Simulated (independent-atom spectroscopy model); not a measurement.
Neutron scattering length density of CaCd

Material: CaCd, density 4.581 g/cm³ (from a DFT-relaxed cell). Computed from tabulated neutron scattering lengths and cross sections; absorption goes as the wavelength, and magnetic scattering is left out. The compound holds a resonant absorber, so the scattering length and the 1/v rule are uncertain.

Input settings:

```yaml
task: "neutron"
elements: ["Ca", "Cd"]
counts: [1, 1]
density: 4.581   # g/cm^3
wavelength: 1.798   # A
hydrogen: "none present"
```

Wavelength 1.798 Å.

```
Scattering length density                                : 1.72 × 10⁻⁶ Å⁻²
Absorption coefficient                                   : 45.6 cm⁻¹
Incoherent coefficient                                   : 0.0635 cm⁻¹
N × coherent cross section (no crystal structure)        : 0.105 cm⁻¹
1/e length, absorption and incoherent                    : 0.219 mm
X-ray scattering length density at Cu Kα (rₑNΣf₁, Henke) : 34.9 × 10⁻⁶ Å⁻²
```
